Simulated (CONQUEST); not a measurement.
Crystal: HgS.

```
CELL_PARAMETERS angstrom
4.13778 0.00000 0.00000
0.00000 4.13778 0.00000
0.00000 0.00000 5.85170
ATOMIC_POSITIONS crystal
Hg 0.00000 0.00000 0.00000
Hg 0.50000 0.50000 0.50000
S 0.00000 0.50000 0.25000
S 0.50000 0.00000 0.75000
```

Measurements of this composition are mostly on another form, of space group No. 152.

Program: CONQUEST 1.3. Alike in all runs: cell as given. Hardware: 1 thread of Intel(R) Xeon(R) Platinum 8488C (Sapphire Rapids), with other jobs on the host.

Order these runs on this cell by their wall time, lowest first.
A. task band structure; level PBE; potentials or basis PseudoDojo NC PBE, SZP, grid cutoff 120 Ha; spin collinear, antiferromagnetic start; k mesh 5 × 5 × 4; smearing fermi-dirac 0.05 eV
B. task single point; level revPBE; potentials or basis PseudoDojo NC PBE, DZP, multi-site functions of range 10 bohr, grid cutoff 120 Ha; spin collinear, ferromagnetic start; fixed moment (μB) 1; k mesh 6 × 6 × 4; smearing methfessel-paxton of order 2 0.05 eV
C. task single point; level PBE; potentials or basis PseudoDojo NC PBE, SZP, grid cutoff 120 Ha; spin collinear, antiferromagnetic start; k mesh 5 × 5 × 4; smearing fermi-dirac 0.05 eV

A (6.4 s), C (27 s), B (380 s).

Caveats: the atomic basis is small (some runs); multi-site functions contract the basis, which raises the energy a little and makes forces and stress less exact (some runs); the total moment is fixed, so each spin has its own Fermi level (some runs); the box holds several primitive cells, so bands are folded and the points are those of the box's own zone (some runs).
